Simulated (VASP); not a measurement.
A run of VASP 6.6.1 is set up as follows.

INCAR

```
PREC = Accurate
ENCUT = 350
EDIFF = 1E-5
ISMEAR = 0
SIGMA = 0.03
LREAL = Auto
LASPH = T
NELM = 120
ALGO = Normal
ISIF = 2
LWAVE = F
LCHARG = F
ISPIN = 2
MAGMOM = 1 0 0 0 0 0 0 0 0 0 0 0 0 0 0 0 0 0 0 0 0 0 0 0
LORBIT = 11
NUPDOWN = 1
LMAXMIX = 4
LDAU = T
LDAUTYPE = 2
LDAUL = 2 -1 -1
LDAUU = 4 0 0
LDAUJ = 0 0 0
LDAUPRINT = 1
GGA = PS
IBRION = 2
NSW = 60
EDIFFG = -0.03
ISYM = 0
```

File KPOINTS:

```
regular mesh
0
Gamma
  2 2 2
```

Contents of POSCAR:

```
In11FeAs12
1.0
    0.0000000000      9.0870000000      9.0870000000
    6.0580000000      0.0000000000      6.0580000000
    6.0580000000      6.0580000000      0.0000000000
Fe In As
1 11 12
Direct
    0.0044940000      0.0038100000     -0.0067020000
    0.0020310000     -0.0075820000      0.5012620000
    0.0015210000      0.4970340000      0.0022290000
    0.0002470000      0.4935140000      0.5060680000
    0.3356030000      0.0042270000     -0.0016800000
    0.3243210000      0.0071710000      0.4990390000
    0.3298970000      0.5004530000      0.0060500000
    0.3344870000      0.4999160000      0.4983560000
    0.6660460000      0.0011780000      0.0028370000
    0.6634570000     -0.0016620000      0.5029490000
    0.6633520000      0.5025280000      0.0055730000
    0.6658120000      0.5018650000      0.5075900000
    0.0854640000      0.1213440000      0.1305430000
    0.0790850000      0.1337170000      0.6253600000
    0.0810820000      0.6189570000      0.1284060000
    0.0833050000      0.6256060000      0.6233050000
    0.4147020000      0.1252460000      0.1294060000
    0.4230390000      0.1214000000      0.6291830000
    0.4217250000      0.6269780000      0.1187690000
    0.4161530000      0.6296510000      0.6301890000
    0.7486360000      0.1231960000      0.1265830000
    0.7465220000      0.1214940000      0.6287690000
    0.7511290000      0.6248960000      0.1173610000
    0.7505280000      0.6235590000      0.6279610000
```

Potentials or basis: VASP PAW PBE potentials, release 64 (Fe, In_d, As).

The run is started by

```console
$ cat potpaw_PBE.64/Fe/POTCAR potpaw_PBE.64/In_d/POTCAR potpaw_PBE.64/As/POTCAR > POTCAR
$ mpirun -np 1 vasp_std > vasp.out
```

(1) Estimate the energy gained by relaxing.

Results:

(1) 34.1 meV/atom.

Caveat: the k mesh is coarse (spacing up to 0.45 Å⁻¹), so the values aren't converged; the total moment is fixed, so each spin has its own Fermi level; the U is typed as a test and isn't derived for this compound.

Timing: the PBEsol+U relaxation behind this (24 atoms in its input) took 2 h of wall time on one MPI rank of AMD EPYC 9R45 (Zen 5). The host was shared, so the time is rough.
